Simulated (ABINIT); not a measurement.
A run of ABINIT 10.8.3 (patched build) is set up as follows.

The input run.abi:

```
# Datasets: ground state, then fixed potential
ndtset 2

# Pseudopotentials
pp_dirpath "./"
pseudos "Hg.GGA_PBE-JTH.xml, S.GGA_PBE-JTH.xml"

# Structure
acell 3*1.0
rprim
     0.0000000000     5.5290551817     5.5290551817
     5.5290551817     0.0000000000     5.5290551817
     5.5290551817     5.5290551817     0.0000000000
ntypat 2
znucl 80 16
natom 2
typat 1 2
xred
     0.0000000000     0.0000000000     0.0000000000
     0.7500000000     0.7500000000     0.7500000000

# Plane-wave basis
ecut 20.0
pawecutdg 40.0
pawxcdev 0

# Exchange and correlation
ixc 11

# Bands and occupations
occopt 3
tsmear 0.05 eV

# SCF cycle
nstep 100

# Output
iomode 3
prtwf 0
prteig 0
prtebands 0
enunit 1
prtden1 1

# Dataset 1
kptopt1 1
ngkpt1 8 8 8
nshiftk1 1
shiftk1 0.0 0.0 0.0
nband1 13
tolvrs1 1.0e-9

# Dataset 2: bands along G-X-W-K-G-L-U-W-L-K
iscf2 -2
getden2 1
nband2 19
nbdbuf2 4
tolwfr2 1.0e-11
kptopt2 -9
ndivsm2 5
prteig2 1
kptbounds2
     0.0000000000     0.0000000000     0.0000000000
     0.5000000000     0.0000000000     0.5000000000
     0.5000000000     0.2500000000     0.7500000000
     0.3750000000     0.3750000000     0.7500000000
     0.0000000000     0.0000000000     0.0000000000
     0.5000000000     0.5000000000     0.5000000000
     0.6250000000     0.2500000000     0.6250000000
     0.5000000000     0.2500000000     0.7500000000
     0.5000000000     0.5000000000     0.5000000000
     0.3750000000     0.3750000000     0.7500000000
```

Potentials or basis: JTH PAW PBE v2.0.

Command:

```bash
$ abinit run.abi > log 2>&1
```

Predict the band gap on the k mesh.

none (metal or under the smearing width).

Estimate the pressure.

4.3 GPa.

Levels at the corners of the path, in eV from the Fermi level:
```
point  band 6  band 7  band 8  band 9  band 10  band 11  band 12  band 13
    Γ   -6.25   -0.51   -0.06   -0.06    -0.06     5.94     5.94     5.94
    X   -5.82   -4.92   -2.40   -2.40     3.17     3.37     8.49    10.19
    W   -5.47   -5.22   -2.88   -2.39     3.77     5.26     6.71     7.84
    K   -5.61   -5.17   -2.94   -1.95     3.28     4.66     8.09     8.47
    Γ   -6.25   -0.51   -0.06   -0.06    -0.06     5.94     5.94     5.94
    L   -5.84   -5.58   -1.04   -1.04     1.54     6.68     6.68     6.89
    U   -5.61   -5.17   -2.94   -1.95     3.28     4.66     8.09     8.47
    W   -5.47   -5.22   -2.88   -2.39     3.77     5.26     6.71     7.84
    L   -5.84   -5.58   -1.04   -1.04     1.54     6.68     6.68     6.89
    K   -5.61   -5.17   -2.94   -1.95     3.28     4.66     8.09     8.47
```

Caveat: spin-orbit coupling is left out, which moves the levels of the heavy elements.

Timing: the PBE band structure behind this (2 atoms in its input) needed 77 s on one thread of Intel Xeon Platinum 8488C (Sapphire Rapids). The host was shared with other jobs, which can slow a run.
